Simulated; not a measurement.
Zr on a Si site in SiC, calculated

Level of theory: PBEsol, no spin polarisation, scalar-relativistic; plane waves to 420 eV (PAW set soft_2), k-mesh 2×2×2 shifted by half a step.

The relaxed host crystal (Kohn–Sham gap 1.24 eV):

```
CELL_PARAMETERS angstrom
0.00000 2.17840 2.17840
2.17840 0.00000 2.17840
2.17840 2.17840 0.00000
ATOMIC_POSITIONS crystal
Si 0.25000 0.25000 0.25000
C 0.00000 0.00000 0.00000
```

Supercell of 32 atoms, rows of the matrix [[1,1,-3],[-3,1,1],[1,1,1]] times the cell vectors; Zr on a Si site at (0.250, 0.250, 0.250) in fractions of the cell above. Atoms are relaxed at the host's cell.

Distances from the Zr atom (Å), by shell of the perfect crystal:

```
shell  perfect crystal  relaxed, charge 0
  4 C             1.89               2.10
```

```tsv
charge	gap of the cell on the mesh (eV)	carriers
0	2.28	none in the bands
```

On this mesh the host's own supercell has a gap of 2.58 eV.

Formation energy of the neutral defect: 2.27 eV, taking atoms from and to the elements' standard states (no corrections for gases), so it belongs to those chemical potentials alone.

Caveats: semilocal functionals make gaps too small, which shifts levels too; small supercell, so energies and levels can be off by tenths of an eV; the atoms kept the symmetry of the start, so a distorted state could lie lower.

Zirconium pushes its four carbon neighbours outwards, from 1.89 to 2.10 Å, as expected for an atom much larger than the silicon it replaces. The surrounding stiff covalent lattice resists this expansion, so elastic strain probably contributes much of the positive formation energy of 2.27 eV. Because zirconium carbide is a very stable compound, equilibrium with it rather than with zirconium metal should make incorporation costlier still.

Electronically the substitution is isovalent: zirconium supplies four valence electrons for the bonds to carbon, leaving a formally empty 4d shell, which fits the absence of carriers. The mesh gap narrows from 2.58 eV in the host supercell to 2.28 eV, which may reflect empty Zr 4d states mixing into the lower conduction band, although strain could also shift the band edges. Since both values lie far above the host gap of 1.24 eV, the mesh evidently misses at least one band extremum, and the narrowing alone doesn't establish a level inside the true gap.

Run times: 4 of the runs behind this (inputs of 2 to 32 atoms) took 1.1 to 10 s of wall time each, on 8 threads of Arm Neoverse V1. Of these: PBEsol cell relaxation (2 atoms), 1.1 s; PBEsol single point (32 atoms), 1.9 s; PBEsol relaxation (32 atoms), 10 s. Launch command: `dft run input.yaml --threads 8 --pin off --max-ram 16384MiB --backend cpu --events-out ev --progress --plain --runs-dir out`. This isn't a like-for-like benchmark. The machines were shared, so the times are rough. The program was a development build.
